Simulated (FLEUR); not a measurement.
Runs of FLEUR MaX-R8.1 (later development tree) on TlI. The structure is cubic, space group Pm-3m (No. 221). The conventional cell has a = 4.198 Å, b = 4.198 Å, c = 4.198 Å, α = 90.00°, β = 90.00°, γ = 90.00°. Tl (site symmetry m-3m) has 8 I at 3.64 Å as nearest neighbours. I (site symmetry m-3m) is surrounded by 8 Tl at 3.64 Å. 

| task | level | max iterations | mixing factor | mixer | mixer history | density convergence | gap on the mesh (eV) | V0 of scaled cells (Å³/atom) | B0 (GPa) |
| --- | --- | --- | --- | --- | --- | --- | --- | --- | --- |
| band structure | LDA | 60 | 0.05 | Anderson | 15 | 1e-05 me/bohr^3 | 1.47 | - | - |
| single point | PBEsol | 60 | 0.05 | Anderson | 15 | 1e-05 me/bohr^3 | 1.52 | - | - |
| equation of state | PBEsol | - | - | - | - | - | - | 35.43 | (b) |
| equation of state | r2SCAN | - | - | - | - | - | - | (a) | 20 |

Alike in all rows: potentials or basis all-electron, FLAPW; no spin polarisation; cell as given; k mesh 6 × 6 × 6; smearing fermi-dirac 0.05 eV; kmax 4.1 1/bohr.

Problem. Estimate the missing entries.

Solution. (a) 38.35; (b) 23.

Caveats: spin-orbit coupling is left out, which as a rule narrows the gap of such compounds by several tenths of an eV (some runs); the meta-GGA is that of a development version, with a GGA for the radial functions and cores and without core tails (some runs).

A k mesh can miss the band edges, and the runs leave out spin-orbit coupling on I, Tl.

Not every run made on this cell is shown here.

Wall time of the runs with 2 atoms in the input, where recorded: LDA band structure, 37 s on one thread of Intel Xeon 6975P-C (Granite Rapids); PBEsol single point, 83 s on one thread of Arm Neoverse V2. Launch command of the longer: `inpgen -f crystal.txt -profile fastHighL; fleur_MPI`. The times give a sense of scale, and aren't a controlled comparison. The hosts were shared, so the times are rough.
